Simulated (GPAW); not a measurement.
Crystal: MoS2.

```
Mo S
1.0
     3.22746    0.00000    0.00000
    -1.61373    2.79507    0.00000
     0.00000    0.00000    6.31247
Mo S
1 2
Direct
  0.00000 0.00000 0.50000
  0.66667 0.33333 0.74468
  0.33333 0.66667 0.25532
```

Measurements of this composition are mostly on another form, of space group No. 194.

- Program: GPAW 26.7.0
- Task: relaxation of cell and atoms
- Functional: RPBE
- Dispersion: D3(BJ)
- Potentials or basis: the program's PAW data sets (release 1.2.1) made for this functional
- Cutoff: 600 eV
- Basis: pw
- k mesh: 9 × 9 × 4
- Occupations: fermi-dirac, width 0.05 eV
- Spin: no spin polarisation

At the start: pressure -13.5 GPa; volume 18.98 Å³/atom.

Q: Where does the relaxation end?

A: Over 49 steps the energy falls by 265.6 meV/atom and the volume is 13.72 Å³/atom (-27.7 %); space group P-3m1 (No. 164, to 0.05 Å).

The path:
```tsv
step	energy change (eV)	largest force (eV/Å)	pressure (GPa)	volume (Å³)
1	0.0000	0.2008	-13.49	56.94
3	-0.2026	0.5359	-7.94	54.42
5	-0.4251	1.3252	0.28	50.37
7	-0.6191	0.3392	-0.07	47.25
9	-0.5957	0.4747	-1.95	45.99
11	-0.6116	0.2500	-0.67	45.88
13	-0.6271	0.0736	1.02	45.76
15	-0.6370	0.3375	2.00	45.74
17	-0.6491	0.4064	1.29	45.90
19	-0.6640	0.2159	-1.39	46.20
21	-0.6764	0.0158	-3.69	46.17
23	-0.7045	0.1721	-2.36	45.25
25	-0.7378	0.3467	0.84	43.60
27	-0.7669	0.1660	-0.60	42.26
29	-0.7942	0.0448	1.66	40.80
31	-0.7883	0.0199	0.81	40.54
33	-0.7912	0.1056	-0.04	40.68
35	-0.7942	0.1178	-0.27	40.80
37	-0.7962	0.0178	0.42	40.85
39	-0.7968	0.0204	0.35	41.07
41	-0.7968	0.0123	0.26	41.09
43	-0.7969	0.0022	0.07	41.11
45	-0.7969	0.0126	-0.10	41.14
47	-0.7969	0.0101	-0.16	41.16
49	-0.7969	0.0070	-0.08	41.15
```

Final structure:
```
Mo S
1.0
     3.00931    0.00000    0.00000
    -1.50465    2.60614    0.00000
     0.00000    0.00000    5.24745
Mo S
1 2
Direct
  0.00000 0.00000 0.50000
  0.66667 0.33333 0.80547
  0.33333 0.66667 0.19453
```

Caveat: the real-space grid changes only in steps as the cell moves; the volume moved by over 15 % at a fixed basis, so the end points are rough.

Cost: the RPBE+D3(BJ) cell relaxation behind this (3 atoms in its input) took 19 min of wall time on one thread of Arm Neoverse V2. The host was shared with other jobs.
